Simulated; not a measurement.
The system is YbAl3.

```
CELL_PARAMETERS angstrom
4.29210 0.00000 0.00000
0.00000 4.29210 0.00000
0.00000 0.00000 4.29210
ATOMIC_POSITIONS crystal
Yb 0.00000 0.00000 0.00000
Al 0.50000 0.00000 0.50000
Al 0.50000 0.50000 0.00000
Al 0.00000 0.50000 0.50000
```

The cell comes from a database or a generator and needn't be the stable form of this composition.

Base run:

```yaml
Program: an electronic-structure code
Functional: PBEsol
Potentials_or_basis: all-electron LAPW, non-relativistic
Cutoff: 156 eV (chosen from the basis error)
Basis_error_allowed: 0.002 eV/atom
k_mesh: 6 × 6 × 6
Occupations: fermi-dirac, width 0.05 eV
Spin: collinear spin, ferromagnetic start
Starting_moments: "[1.0, 0.0, 0.0, 0.0] μB"
```

Its results: pressure -0.3 GPa; net moment 0.00 μB per cell.

Problem. The run is repeated on the same cell with these changes: potentials or basis from all-electron LAPW, non-relativistic to all-electron LAPW, scalar-relativistic. What comes out?

Solution. Pressure -5.0 GPa; net moment 0.00 μB per cell.

Caveats: an open f shell can end in a state above the lowest; the starting moments weren't kept; relativity is left out, which matters for the heavier elements (some runs).

Run times: of two timed runs behind this (PBEsol band structure; inputs of 4 atoms), the shorter took 12 s of wall time and the longer 26 s, on 4 threads of Arm Neoverse V1. The hosts were shared, so the times are rough. The program was a development build.
